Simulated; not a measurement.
# Comparing structures of Li4NCl

All numbers below come from DFT PBE, scalar-relativistic, plane waves, PAW. All cells share a 420 eV cutoff and Γ-centred k meshes spaced at most 0.3 Å⁻¹ (0.19 for metals, 2π included).

Temperature and zero-point effects are left out. Larger cells and other orderings weren't all tried, so the list isn't exhaustive. The k mesh leaves about 4 meV/atom of noise in metals.  Against the elements the lowest lies at -0.88 eV/atom.

3 of the 3 relaxed structures, chosen for unlike contacts. Contacts of a pair count up to 1.25 times its shortest distance.

```csv
cell,type or group,contacts,shortest Li–Cl (Å),V (Å³/atom),gap on mesh (eV)
A,P4/mmm,Li: 5 Li + 2 N + 2 Cl; N: 8 Li; Cl: 8 Li,2.75,13.39,0.00
B,I4_1/amd,Li: 3 Li + 2 N + 2 Cl; N: 8 Li; Cl: 8 Li,2.47,12.06,2.17
C,R-3m,Li: 1.5 Li + 2 N + 2 Cl; N: 8 Li; Cl: 8 Li,2.53,12.73,1.86
```

Ewald sums with the formal charges Li +1, N -3, Cl -1 on these cells give, over the lowest: C 0.00, B 0.23, A 0.45 eV/atom.

Question: Does density functional theory give the same order, and if not, why?

Answer: It gives C (R-3m) 0, B (I4_1/amd) 39, A (P4/mmm) 217 meV/atom. Both put C first. The point charges spread the structures over 0.45 eV/atom, the full calculation over 0.22: what the model leaves out cancels most of the difference.

Question: With H = E + PV at fixed volumes, which structure takes over first under pressure?

Answer: Enthalpies over C in meV/atom, with 1 GPa Å³ = 6.24 meV:

| P (GPa) | B | A |
| --- | --- | --- |
| 0 | 39 | 217 |
| 5 | 18 | 237 |
| 15 | -23 | 279 |

B (I4_1/amd) is the only denser one, so it alone can cross, at 39 / (6.24 × 0.67) = 9.4 GPa. This holds only while the pressure stays small beside the bulk moduli; compression, and phases that weren't computed, would shift it.

Timing: 9 of the runs behind this took 3.3 to 77 s of wall time each (median 20 s), on 1 to 2 threads of Arm Neoverse V1 or virtual AMD Turin (Zen 5), where recorded. For example: PBE relaxation (2 runs, 2 atoms), 20 to 25 s each on one thread; PBE cell relaxation (4 runs), 4.7 to 77 s each on 1 to 2 threads. Launch command of the longest: `dft run input.yaml --threads 1 --pin off --max-ram 2560MiB --backend cpu --events-out ev --progress --plain --runs-dir out`. Each time covers all that its run computed. Some hosts were shared, so the times are rough. The program was a development build.
